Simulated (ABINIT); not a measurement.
# MnAu (P4/mmm) in ABINIT: relaxation of cell and atoms with PBEsol

Aim: the relaxation of cell and atoms of MnAu with PBEsol.

All numbers are computed with ABINIT 10.8.3 (patched build); they aren't measurements. Logs are shortened: lines on timing, memory, paths and dates and some standing lists are left out, and cuts for length are marked. The log counts tension as positive stress, the text compression.

## Step 1: The crystal as given

It takes space group P4/mmm (No. 123, tetragonal). Conventional cell: a = 3.189 Å, b = 3.189 Å, c = 3.310 Å, α = 90.00°, β = 90.00°, γ = 90.00°. Au (site symmetry 4/mmm) has 8 Mn at 2.80 Å and 4 Au at 3.19 Å as nearest neighbours. Mn (site symmetry 4/mmm) has 8 Au at 2.80 Å and 4 Mn at 3.19 Å as nearest neighbours.

The cell comes from a database or a generator and needn't be the stable form of this composition.

## Step 2: Relaxation of cell and atoms, PBEsol, collinear spin, ferromagnetic start

Input file run.abi:

```
pp_dirpath "./"
pseudos "Au.GGA_PBE-JTH.xml, Mn.GGA_PBE-JTH.xml"

acell 3*1.0
rprim
     6.0258169367     0.0000000000     0.0000000000
     0.0000000000     6.0258169367     0.0000000000
     0.0000000000     0.0000000000     6.2547345800
ntypat 2
znucl 79 25
natom 2
typat 1 2
xred
     0.0000000000     0.0000000000     0.0000000000
     0.5000000000     0.5000000000     0.5000000000
chkprim 0
chksymtnons 0
tolsym 1.0e-6

ecut 26.0
pawecutdg 48.0
pawxcdev 0

kptopt 1
ngkpt 7 7 7
nshiftk 1
shiftk 0.0 0.0 0.0

ixc -116133

nband 18
occopt 3
tsmear 0.00183747

nsppol 2
spinat
     0.0000000000     0.0000000000     0.0000000000
     0.0000000000     0.0000000000     4.0000000000

nstep 100
tolvrs 1.0e-9

iomode 3
prtwf 0
prtden 0
prteig 0
prtebands 0

ionmov 2
ntime 60
tolmxf 0.0002
optcell 2
dilatmx 1.08
ecutsm 0.5
```

Potentials or basis: JTH PAW PBE v2.0.

The run is started by

```
mpirun --bind-to none -np 4 abinit run.abi > log 2>&1
```

run.abo:

```text
.Version 10.8.3 of ABINIT
 Symmetries : space group P4/m m m (#123); Bravais tP (primitive tetrag.)
================================================================================
 Values of the parameters that define the memory need of the present run
     intxc =       0    ionmov =       2      iscf =      17    lmnmax =      18
     lnmax =       6     mgfft =      32  mpssoang =       3    mqgrid =    3001
     natom =       2  nloc_mem =       2    nspden =       2   nspinor =       1
    nsppol =       2      nsym =      16    n1xccc =       1    ntypat =       2
    occopt =       3   xclevel =       2
       mpw =        1832          nfft =       28800          nkpt =          40
Pmy_natom=         1
 PAW method is used; the additional fine FFT grid is defined by:
   mgfftf=        45    nfftf =     91125
================================================================================
================================================================================

--------------------------------------------------------------------------------
------------- Echo of variables that govern the present computation ------------
--------------------------------------------------------------------------------
 -outvars: echo values of preprocessed input variables --------
            acell      1.0000000000E+00  1.0000000000E+00  1.0000000000E+00 Bohr
              amu      1.96966540E+02  5.49380500E+01
          chkprim           0
      chksymtnons           0
          dilatmx      1.08000000E+00
             ecut      2.60000000E+01 Hartree
           ecutsm      5.00000000E-01 Hartree
           ionmov           2
              ixc     -116133
         kptrlatt        7    0    0      0    7    0      0    0    7
          kptrlen      4.21807186E+01
            natom           2
            nband          18
            ngfft          30      30      32
          ngfftdg          45      45      45
             nkpt          40
           nspden           2
           nsppol           2
            nstep         100
             nsym          16
            ntime          60
           ntypat           2
           occopt           3
          optcell           2
        pawecutdg      4.80000000E+01 Hartree
         pawxcdev           0
           prtden           0
        prtebands           0
           prteig           0
            prtwf           0
            rprim      6.0258169367E+00  0.0000000000E+00  0.0000000000E+00
                       0.0000000000E+00  6.0258169367E+00  0.0000000000E+00
                       0.0000000000E+00  0.0000000000E+00  6.2547345800E+00
          spgroup         123
           spinat      0.0000000000E+00  0.0000000000E+00  0.0000000000E+00
                       0.0000000000E+00  0.0000000000E+00  4.0000000000E+00
           tolmxf      2.00000000E-04
           tolsym      1.00000000E-06
           tolvrs      1.00000000E-09
           tsmear      1.83747000E-03 Hartree
            typat      1  2
           useylm           1
           xangst      0.0000000000E+00  0.0000000000E+00  0.0000000000E+00
                       1.5943624989E+00  1.5943624989E+00  1.6549314989E+00
            xcart      0.0000000000E+00  0.0000000000E+00  0.0000000000E+00
                       3.0129084683E+00  3.0129084683E+00  3.1273672900E+00
             xred      0.0000000000E+00  0.0000000000E+00  0.0000000000E+00
                       5.0000000000E-01  5.0000000000E-01  5.0000000000E-01
            znucl       79.00000   25.00000

================================================================================

 chkinp: Checking input parameters for consistency.

================================================================================
== DATASET  1 ==================================================================

--- !DatasetInfo
iteration_state: {dtset: 1, }
dimensions: {natom: 2, nkpt: 40, mband: 18, nsppol: 2, nspinor: 1, nspden: 2, mpw: 1832, }
cutoff_energies: {ecut:  26.0, pawecutdg:  48.0, }
electrons: {nelect:   2.60000000E+01, charge:   0.00000000E+00, occopt:   3.00000000E+00, tsmear:   1.83747000E-03, }
meta: {optdriver: 0, ionmov: 2, optcell: 2, iscf: 17, paral_kgb: 0, }
...

 Real(R)+Recip(G) space primitive vectors, cartesian coordinates (Bohr,Bohr^-1):
 R(1)=  6.0258169  0.0000000  0.0000000  G(1)=  0.1659526  0.0000000  0.0000000
 R(2)=  0.0000000  6.0258169  0.0000000  G(2)=  0.0000000  0.1659526  0.0000000
[... 24 lines left out ...]
 Pseudopotential format is: paw10
 basis_size (lnmax)=  6 (lmn_size= 18), orbitals=   0   0   1   1   2   2
 Spheres core radius: rc_sph= 2.11191681
 Shapefunction is SIN type: shapef(r)=[sin(pi*r/rshp)/(pi*r/rshp)]**2
 Radius for shape functions =  1.80270168
 Compensation charge density is not taken into account in XC energy/potential

   1.69109997E+03                                ecore*ucvol(ha*bohr**3)
--------------------------------------------------------------------------------

================================================================================

=== [ionmov= 2] Broyden-Fletcher-Goldfarb-Shanno method (forces)
================================================================================

--- Iteration: ( 1/60) Internal Cycle: (1/1)
--------------------------------------------------------------------------------

---SELF-CONSISTENT-FIELD CONVERGENCE--------------------------------------------
[... 890 lines left out ...]
 Difference of energy with previous step (new-old):
           Absolute (Ha)=-7.69024E-06
           Relative     =-5.53492E-08

 At Broyd/MD step   8, gradients are converged :
  max grad (force/stress) = 6.8202E-05 < tolmxf= 2.0000E-04 ha/bohr (free atoms)

================================================================================

 ----iterations are completed or convergence reached----

 Mean square residual over all n,k,spin=   17.974E-09; max=  25.881E-06
 reduced coordinates (array xred) for    2 atoms
       0.000000000000      0.000000000000      0.000000000000
       0.500000000000      0.500000000000      0.500000000000
 rms dE/dt=  0.0000E+00; max dE/dt=  0.0000E+00; dE/dt below (all hartree)
    1       0.000000000000      0.000000000000      0.000000000000
    2       0.000000000000      0.000000000000      0.000000000000

 cartesian coordinates (angstrom) at end:
    1      0.00000000000000     0.00000000000000     0.00000000000000
    2      1.58309983518531     1.58309983518531     1.58352436841528

 cartesian forces (hartree/bohr) at end:
    1     -0.00000000000000    -0.00000000000000    -0.00000000000000
    2     -0.00000000000000    -0.00000000000000    -0.00000000000000
 frms,max,avg= 0.0000000E+00 0.0000000E+00   0.000E+00  0.000E+00  0.000E+00 h/b

 cartesian forces (eV/Angstrom) at end:
    1     -0.00000000000000    -0.00000000000000    -0.00000000000000
    2     -0.00000000000000    -0.00000000000000    -0.00000000000000
 frms,max,avg= 0.0000000E+00 0.0000000E+00   0.000E+00  0.000E+00  0.000E+00 e/A
 length scales=  5.983250236940  5.983250236940  5.984854740012 bohr
              =  3.166199670371  3.166199670371  3.167048736831 angstroms
 Fermi (or HOMO) energy (hartree) =   0.29181   Average Vxc (hartree)=  -0.43418
 Magnetization (Bohr magneton)=  4.21344410E+00
 Total spin up =  1.51067220E+01   Total spin down =  1.08932780E+01
 Eigenvalues (hartree) for nkpt=  40  k points, SPIN UP:
 kpt#   1, nband= 18, wtk=  0.00292, kpt=  0.0000  0.0000  0.0000 (reduced coord)
  -2.69277   -1.54795   -1.54795   -1.54795   -0.06353    0.04960    0.04960    0.12603
   0.12603    0.12608    0.20231    0.20236    0.23671    0.23672    0.23672    0.52154
   0.52185    0.52185
      occupation numbers for kpt#   1
   1.00000    1.00000    1.00000    1.00000    1.00000    1.00000    1.00000    1.00000
   1.00000    1.00000    1.00000    1.00000    1.00000    1.00000    1.00000    0.00000
   0.00000    0.00000
 prteigrs : prtvol=0 or 1, do not print more k-points.

 Eigenvalues (hartree) for nkpt=  40  k points, SPIN DOWN:
 kpt#   1, nband= 18, wtk=  0.00292, kpt=  0.0000  0.0000  0.0000 (reduced coord)
  -2.53815   -1.39608   -1.39607   -1.39607   -0.04777    0.06389    0.06389    0.14188
   0.14188    0.14193    0.32085    0.32090    0.36018    0.36018    0.36018    0.54327
   0.54358    0.54358
      occupation numbers for kpt#   1
   1.00000    1.00000    1.00000    1.00000    1.00000    1.00000    1.00000    1.00000
   1.00000    1.00000    0.00000    0.00000    0.00000    0.00000    0.00000    0.00000
   0.00000    0.00000
 prteigrs : prtvol=0 or 1, do not print more k-points.

--- !EnergyTerms
iteration_state     : {dtset: 1, itime: 8, icycle: 1, }
comment             : Components of total free energy in Hartree
kinetic             :  2.14891903281030E+01
hartree             :  2.81578901176481E+01
xc                  : -6.68415838168228E+00
Ewald energy        : -1.04143430156662E+02
psp_core            :  7.89298605412151E+00
local_psp           : -7.99853456322592E+01
PAW spherical_terms : -5.66715395456493E+00
internal            : -1.38940021625296E+02
'-kT*entropy'       : -3.22260459743351E-04
total_energy        : -1.38940343885755E+02
total_energy_eV     : -3.78075936262471E+03
...

--- !EnergyTermsDC
iteration_state     : {dtset: 1, itime: 8, icycle: 1, }
comment             : '"Double-counting" decomposition of free energy'
band_energy         : -1.15283055509607E+01
Ewald energy        : -1.04143430156662E+02
psp_core            :  7.89298605412151E+00
xc_dc               : -2.64511935801996E+01
PAW spherical_terms : -4.71009376522646E+00
internal            : -1.38940036998927E+02
'-kT*entropy'       : -3.22260459743351E-04
total_energy_dc     : -1.38940359259387E+02
total_energy_dc_eV  : -3.78075978096253E+03
...

--- !EnergyTermsWithPAWCore
iteration_state     : {dtset: 1, itime: 8, icycle: 1, }
comment             : 'Components of total free energy, including PAW core contributions'
Total energy        : -2.01643425922412E+04
Total energy DC     : -2.01643426076148E+04
Total energy (eV)   : -5.48699714673761E+05
Total energy DC (eV): -5.48699715092099E+05
...

 Cartesian components of stress tensor (hartree/bohr^3)
  sigma(1 1)= -6.82017277E-07  sigma(3 2)=  0.00000000E+00
  sigma(2 2)= -6.82017277E-07  sigma(3 1)=  0.00000000E+00
  sigma(3 3)=  4.07898745E-09  sigma(2 1)=  0.00000000E+00

-Cartesian components of stress tensor (GPa)         [Pressure=  1.3337E-02 GPa]
- sigma(1 1)= -2.00656411E-02  sigma(3 2)=  0.00000000E+00
- sigma(2 2)= -2.00656411E-02  sigma(3 1)=  0.00000000E+00
- sigma(3 3)=  1.20007954E-04  sigma(2 1)=  0.00000000E+00

== END DATASET(S) ==============================================================
================================================================================

 -outvars: echo values of variables after computation  --------
            acell      5.9832502369E+00  5.9832502369E+00  5.9848547400E+00 Bohr
           etotal     -1.3894035926E+02
            fcart     -0.0000000000E+00 -0.0000000000E+00 -0.0000000000E+00
                      -0.0000000000E+00 -0.0000000000E+00 -0.0000000000E+00
           strten     -6.8201727717E-07 -6.8201727718E-07  4.0789874534E-09
                       0.0000000000E+00  0.0000000000E+00  0.0000000000E+00
           xangst      0.0000000000E+00  0.0000000000E+00  0.0000000000E+00
                       1.5830998352E+00  1.5830998352E+00  1.5835243684E+00
             xred      0.0000000000E+00  0.0000000000E+00  0.0000000000E+00
                       5.0000000000E-01  5.0000000000E-01  5.0000000000E-01
 Calculation completed.
```

Run time: 4.8 min. Hardware: 4 MPI ranks of Arm Neoverse V2, shared host; peak memory 0.64 GiB.

Results:

```yaml
Free_energy: -3780.7598 eV
Relaxed_volume: 15.87 Å³/atom
Relaxed_cell: a = 3.166 Å, b = 3.166 Å, c = 3.167 Å, α = 90.00°, β = 90.00°, γ = 90.00°
Space_group_after_relaxing_to_0.05_Å: Pm-3m (No. 221)
Energy_gained_by_relaxing: 24.2 meV/atom
Ionic_steps: 8
Pressure_after_relaxing: 0.0 GPa
Band_gap_on_the_k_mesh: none (metal or under the smearing width)
Net_moment: 4.21 μB per cell
Site_moments: Au +0.13; Mn +3.80 μB
Valence_electrons_inside_the_program's_atomic_spheres: Au 9.57; Mn 13.04
```

Step by step:
```tsv
step	energy change (eV)	largest force (eV/Å)	pressure (GPa)	volume (Å³)
1	0.0000	0.0000	-6.66	33.65
2	-0.0247	0.0000	-4.53	32.97
3	-0.0449	0.0000	0.47	31.61
4	-0.0452	0.0000	0.14	31.69
5	-0.0464	0.0000	-0.42	31.84
6	-0.0476	0.0000	-0.81	31.96
7	-0.0481	0.0000	-0.48	31.87
8	-0.0483	0.0000	0.01	31.75
```

Final structure:
```
Au Mn
1.0
     3.16620    0.00000    0.00000
     0.00000    3.16620    0.00000
     0.00000    0.00000    3.16705
Au Mn
1 1
Direct
  0.00000 0.00000 0.00000
  0.50000 0.50000 0.50000
```

Caveat: the PAW data sets were made with another functional, which shifts forces and pressure a little. Spin-orbit coupling is left out, which matters for the levels of Au.
